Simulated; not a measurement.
Write the native input for the program that does the following.

```
Task                : phonons
Functional          : LDA
Potentials or basis : built-in PAW
Cutoff              : 420 eV (not typed: the program's choice for these potentials)
k mesh              : 6 × 6 × 6
Occupations         : fermi-dirac, width 0.05 eV
Spin                : no spin polarisation
```

CuCl2:

```
Cu Cl
1.0
    -2.25486    2.25486    6.85990
     2.25486   -2.25486    6.85990
     2.25486    2.25486   -6.85990
Cu Cl
1 2
Direct
  0.00000 0.00000 0.00000
  0.00000 0.50000 0.50000
  0.50000 0.00000 0.50000
```

Measurements of this composition are mostly on another form, of space group No. 12.

These files were run (other wordings do the same):

input.yaml

```yaml
crystal:
  lattice:
    - [-2.254859, 2.254859, 6.859903]
    - [2.254859, -2.254859, 6.859903]
    - [2.254859, 2.254859, -6.859903]
  atoms:
    - { symbol: Cu, position: [0.0, 0.0, 0.0] }
    - { symbol: Cl, position: [0.0, 0.5, 0.5] }
    - { symbol: Cl, position: [0.5, 0.0, 0.5] }
hamiltonian:
  xc: lda
  pseudopotentials: { kind: paw }
kpoints:
  mp_grid: { grid: [6, 6, 6] }
scf:
  occupations: { method: fermi_dirac, width: 0.05 }
phonons:
  method: dfpt
```

Potentials or basis: built-in PAW.

Run with:

```bash
$ dft run input.yaml --threads 2 --pin off --max-ram 5632MiB --backend cpu --events-out ev --progress --plain --runs-dir out
```

Results of the run:

The band gap on the k mesh is none (metal or under the smearing width) and the highest phonon frequency at Γ is 299 cm⁻¹. The most unstable mode is 45i cm⁻¹.

Caveat: some modes are imaginary; an odd number of electrons without spin polarisation forces a metal; a magnetic or distorted state may lie lower; the run has no spin polarisation; semilocal functionals often make such compounds metallic where correlation or magnetic order opens a gap, which also shifts bond lengths.

It took 2.2 min on 2 threads of AMD EPYC (Zen 3) (shared host), peak memory 0.81 GiB.
